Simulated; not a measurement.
A crystal relaxed with r2SCAN has space group P6_3/mmc (No. 194) and a = 2.903 Å, c = 10.435 Å.

| atom | site | x | y | z |
| --- | --- | --- | --- | --- |
| Li | 2a | 0.0000 | 0.0000 | 0.0000 |
| Xx | 2d | 0.3333 | 0.6667 | 0.7500 |
| O | 4f | 0.3333 | 0.6667 | 0.1232 |

r2SCAN gives a direct gap of 1.84 eV at Γ. The HSE06 gap is direct at Γ: 2.41 eV. The PBE gap is direct at Γ: 1.66 eV. Meshes: r2SCAN 12×12×4, HSE06 6×6×2, PBE 12×12×4. r2SCAN's ε∞ is 10.6 along x and y, 3.6 along z.

**Question.** Which element is Xx?
A. Nb
B. Ta
C. V
D. Sb

**Answer.** A. Xx is Nb: LiNbO2 (P6_3/mmc) from a database structure. Li has 6 O at 2.11 Å; Nb has 6 O at 2.14 Å and 6 Nb at 2.90 Å; O has 3 Li at 2.11 Å and 3 Nb at 2.14 Å.

No spin polarisation and no zero-point or thermal motion.

Spin-orbit coupling is left out.

The meshes of the hybrids are coarse, so their gaps aren't converged to the digits shown.

Run times: 7 timed runs behind this (inputs of 8 atoms) took 4 to 92 s of wall time each (median 16 s), on 4 threads of Arm Neoverse V2. The hosts were shared with other jobs. The program was a development build.
